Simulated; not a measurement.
CaO with Ni replacing Ca: Gradients and hyperfine constants around a point defect

Defect: Ni replacing Ca, neutral cell, 54 atoms; a supercell of CaO (rock salt type, Fm-3m) built from a computed structure from the Materials Project (it need not be an observed phase), with all atoms left at the host's positions.

Space group Fm-3m (No. 225); a = 14.4213 Å.

| site | Wyckoff | site symmetry | x | y | z |
| --- | --- | --- | --- | --- | --- |
| Ni | 4a | m-3m | 0.0000 | 0.0000 | 0.0000 |
| Ca2 | 48h | m.m2 | 0.1667 | 0.1667 | 0.0000 |
| Ca5 | 32f | .3m | 0.3333 | 0.1667 | 0.1667 |
| Ca15 | 24e | 4m.m | 0.5000 | 0.5000 | 0.3333 |
| O28 | 32f | .3m | 0.1667 | 0.1667 | 0.1667 |
| O30 | 24e | 4m.m | 0.5000 | 0.5000 | 0.1667 |
| O32 | 48i | m.m2 | 0.5000 | 0.3333 | 0.3333 |
| O41 | 4b | m-3m | 0.5000 | 0.5000 | 0.5000 |

One atom of each set is listed; the run and its k-mesh use a cell of 54 atoms with edges of 10.20, 10.20, 10.20 Å.

Computed with an electronic-structure code: DFT, PBE, plane waves and PAW, scalar-relativistic, collinear spin, 420 eV cutoff, Γ-centred 2×2×2 k-points, Fermi–Dirac smearing 0.01 eV. Start moments as typed (μB): 2 on each Ni, none on the rest.

Conventions: |V_zz| ≥ |V_yy| ≥ |V_xx|, η = (V_xx − V_yy)/V_zz, C_Q = eQV_zz/h.

Moments used: Q(61Ni) = 162.0 mb; Q(17O) = -25.58 mb; Q(43Ca) = -40.80 mb.

A_iso = (2μ₀/3) g_e μB g_N μN ρ_s(0)/(2S h), the Fermi-contact part, from the all-electron spin density at the nucleus; none is given for heavy atoms that carry spin.

Q: List the sites by distance from the defect with their parameters.

A: The cell carries 2 unpaired electrons (S = 1).

```
site  atoms alike  distance (Å)  to the next image (Å)  V_zz (10²¹ V/m²)     η  C_Q (MHz)  m (μB)  A_iso (MHz)
  Ni            1          0.00                  10.20              0.00     –          0    1.53  62.6 (61Ni)
 O30            6          2.40                   8.67              5.27  0.00      -3.26    0.08   -9.8 (17O)
 Ca2           12          3.40                   6.80              0.17  0.75     -0.166    0.00   0.3 (43Ca)
 O28            8          4.16                   7.21             -0.14  0.00      0.084    0.00    0.0 (17O)
Ca15            6          4.81                   7.60              0.55  0.00     -0.543    0.00  -1.3 (43Ca)
 O32           12          5.37                   5.37            -0.040  0.84      0.025    0.00    0.0 (17O)
 Ca5            8          5.89                   5.89            -0.012  0.00      0.012    0.00   0.0 (43Ca)
 O41            1          7.21                   7.21              0.00     –          0    0.01   -0.7 (17O)
```

In the pure host every site is cubic and has no gradient, so all of these come from the defect and its images; values under about 0.05 can also be numerical noise.

The impurity has 6 O at 2.40 Å.

The defect repeats with the cell of 54 atoms, so it feels its images. O32, Ca5 and O41 lie about as near to a second image as to the first, so V_zz and η there (zeros too) aren't those beside a lone defect. The neighbours have not yet relaxed around the defect (largest force 0.39 eV/Å), and relaxing can change the values around it severalfold. Semilocal functionals spread defect spins too far and underestimate core polarisation. Measured constants also hold orbital terms, which on transition-metal ions can be as large as the contact part and opposite in sign.

Run time: the run behind this (54 atoms in its input) took 1.7 min of wall time on 4 threads of AMD EPYC 7R43 (Zen 3). The command was `dft run input.yaml --threads 4 --pin off --max-ram 8192MiB --backend cpu --events-out ev --progress --plain --runs-dir out`. The machine was shared, and the program was a development build.
